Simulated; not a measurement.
## MgCu₂: do energies and stresses tell the same story?

Computed with DFT PBEsol, scalar-relativistic, plane waves, PAW.

Plane waves to 420 eV, a k mesh through Γ of 10×10×10 on the computed 6-atom cell and Gaussian smearing (0.10 eV); no spin polarisation.

Relaxed cell: Fd-3m, a = 6.935 Å, b = 6.935 Å, c = 6.935 Å, α = 90.00°, β = 90.00°, γ = 90.00°, 6 atoms in the primitive cell. Whether it is the stable form of this composition wasn't checked.

Energies at zero smearing and pressures from the stress tensor, at volumes with shape and atoms relaxed:
```csv
V (Å³/atom),E − E(first) (meV/atom),P (GPa)
13.065,0.00,7.52
13.482,-14.11,3.45
13.899,-18.47,0.01
14.316,-14.59,-2.89
14.733,-3.77,-5.35
```

Question: Check P = −dE/dV between neighbouring volumes, and get the bulk modulus from the pressures alone.

Answer: With 1 eV/Å³ = 160.2 GPa:
```csv
middle V (Å³/atom),−ΔE/ΔV (GPa),mean P (GPa)
13.274,5.423,5.486
13.691,1.674,1.732
14.108,-1.490,-1.440
14.525,-4.161,-4.119
```

The two differ by 0.06 GPa at most. The mean of two end pressures misses the average over a step by about ΔV² P″/12, up to 0.06 GPa here; with that taken off 0.01 GPa remains. Around V = 13.899 Å³/atom, the two neighbours give B = −V ΔP/ΔV = 13.899 × 6.34 / 0.834 = 105.7 GPa, against B0 = 105.2 GPa from the Birch–Murnaghan fit of the energies.

Wall-clock times with 6 atoms in the input, where recorded: PBEsol single point (5 runs), 8.3 to 68 s each; PBEsol cell relaxation, 46 s. They ran on one thread of AMD EPYC 7R43 (Zen 3). The times give a sense of scale, and aren't a controlled comparison. The hosts were shared with other jobs. The program was a development build.
